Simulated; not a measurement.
## Li₂Ge₂O₅: 73Ge nuclear quadrupole resonance

Cell: a computed structure from the Materials Project (it need not be an observed phase), atoms as given.

Space group Ccc2 (No. 37); a = 5.9417, b = 15.2926, c = 4.9491 Å.

| site | Wyckoff | site symmetry | x | y | z |
| --- | --- | --- | --- | --- | --- |
| Li | 8d | 1 | 0.8509 | 0.0555 | 0.3952 |
| Ge | 8d | 1 | 0.6608 | 0.1457 | 0.9011 |
| O9 | 8d | 1 | 0.1599 | 0.0661 | 0.5090 |
| O11 | 4c | ..2 | 0.7500 | 0.7500 | 0.4944 |
| O14 | 8d | 1 | 0.6138 | 0.8654 | 0.0474 |

One atom of each set is listed; the run and its k-mesh use a cell of 18 atoms with edges of 8.20, 8.20, 4.95 Å.

Level of theory: DFT, PBE, plane waves and PAW, scalar-relativistic, 420 eV cutoff, Γ-centred 4×4×4 k-points, Fermi–Dirac smearing 0.02 eV.

73Ge: I = 9/2, Q = -196.0 mb (year-2017 value). Static lattice, zero field.

**Question.** The simulated lines lie at 3.26, 3.32, 5.23, 6.57, 7.09 MHz. What are |C_Q|, η and |V_zz| at Ge?

**Answer.** For I = 9/2 and η = 0 the lines are |C_Q|/24 times 1, 2, 3 and 4; η shifts the lowest up most. At large η the states mix, and weaker lines appear at sums of the main ones; lines under 5 % of the strongest are left out. Here |C_Q| = 43.0 MHz, η = 0.37 and |V_zz| = 9.07 × 10²¹ V/m². The calculation gives V_zz negative; the lines don't show the sign. The site has 4 O at 1.70–1.79 Å.

At this cell the PBE pressure is 5 GPa, so with PBE the cell would grow if it were relaxed. The entry's cell may itself be off. The largest force is 0.4 eV/Å, so the atoms aren't at the calculated equilibrium and relaxing them would move these values.

Hardware: 1 thread of Arm Neoverse V2 (aarch64; 8 cores open to the job, memory cap 2.5 GiB, no GPU), a shared host with a load of 0.3 a core. Wall time 46 s, CPU time 46 s, peak memory 0.61 GiB.
